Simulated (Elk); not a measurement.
**Core levels of Na**

```yaml
crystal:
  lattice:
    - [-2.10403, 2.10403, 2.10403]
    - [2.10403, -2.10403, 2.10403]
    - [2.10403, 2.10403, -2.10403]
  atoms:
    - { symbol: Na, position: [0.00000, 0.00000, 0.00000] }
```

Structure from Materials Project entry mp-127 (possibly hypothetical), not relaxed further.

The calculation used DFT, PBE, all-electron APW+lo, Dirac cores, scalar-relativistic bands in Elk 11.2.3 with local patches.

The runs use a Γ-centred 11×11×11 k mesh, Fermi–Dirac smearing of 0.0544 eV, R·Kmax = 8 on the mean sphere radius, lmax = 10, no spin polarisation; Elk's stock basis has no local orbital for empty d or f shells, so empty levels can lie too high; no run of a second program bears this one out, and levels, gaps and moments can depend on Elk's basis and start.

Levels are Kohn–Sham eigenvalues in eV below the Fermi level. Cores are solved by the Dirac equation on point nuclei, without Breit or QED terms; the bands are scalar-relativistic. These are initial-state values: measured binding energies are usually larger (except deep s levels of the heaviest atoms), while splittings and shifts carry over better.

List the core levels of Na.

1s 1029.91.

Shifts from these values (positive: deeper below the Fermi level) under changes of the run:

```tsv
change	Na 1s (eV)
functional PBEsol	-2.77
volume scaled by 0.95	-0.04
functional LDA	-5.70
```

Cost: 4 timed runs behind this took 15 to 18 s of wall time each, on one thread of Arm Neoverse N1 (where recorded). Some hosts were shared with other jobs.
